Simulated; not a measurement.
## Ca$_{4}$Sb$_{2}$O: the gap from level to level

A database entry relaxed whole under PBEsol at zero pressure (I4/mmm, No. 139):

```
Ca Sb O
1.0
    -2.32008    2.32008    8.06039
     2.32008   -2.32008    8.06039
     2.32008    2.32008   -8.06039
Ca Sb O
4 2 1
Direct
  0.50000 0.00000 0.50000
  0.00000 0.50000 0.50000
  0.33512 0.33512 0.00000
  0.66488 0.66488 0.00000
  0.13948 0.13948 0.00000
  0.86052 0.86052 0.00000
  0.50000 0.50000 0.00000
```

Its volume is 24.79 Å³ an atom, -2.9 % against the entry's 25.53, a cell as deposited in COD (1980).

Single points on this cell with plane-wave PAW DFT (hybrids 420 eV; fermi-dirac occupations of width 0.020 eV; no moments): HSE06 on a 4×4×4 Γ-centred mesh; PBE0 on a 4×4×4 Γ-centred mesh. A PBEsol run on the same cell placed the band edges, to judge whether these meshes hold them.

How do gap, pressure and charges move from level to level?

The runs give:

```json
{"level": "HSE06", "gap (eV), or kind": "1.52", "pressure (GPa)": "1.9", "Bader charge of Ca (e)": "+1.43", "Bader charge of Sb (e)": "-2.07", "Bader charge of O (e)": "-1.57"}
{"level": "PBE0", "gap (eV), or kind": "2.15", "pressure (GPa)": "1.8", "Bader charge of Ca (e)": "+1.43", "Bader charge of Sb (e)": "-2.07", "Bader charge of O (e)": "-1.57"}
```

PBE0 keeps its exact exchange at long range, where HSE06 screens it, and its gap is wider by 0.63 eV on their common mesh. Under PBEsol spin-orbit coupling moves the gap by -0.18 eV, which both lack.

Caveats: the relaxation kept the start's symmetry; HSE06 is read on its mesh and at the zone's corners, PBE0 on its mesh alone; hybrid pressures are good to a few tenths of a GPa; pressure is positive in compression.

Cost: 5 timed runs behind this (inputs of 7 atoms) needed 46 s to 5.5 min of wall time each (median 2.2 min), on 2 threads of Arm Neoverse V2. Launch command: `dft run input.yaml --threads 2 --pin off --max-ram 5632MiB --backend cpu --events-out ev --progress --plain --runs-dir out`. The hosts were shared, so the times are rough. The program was a development build.
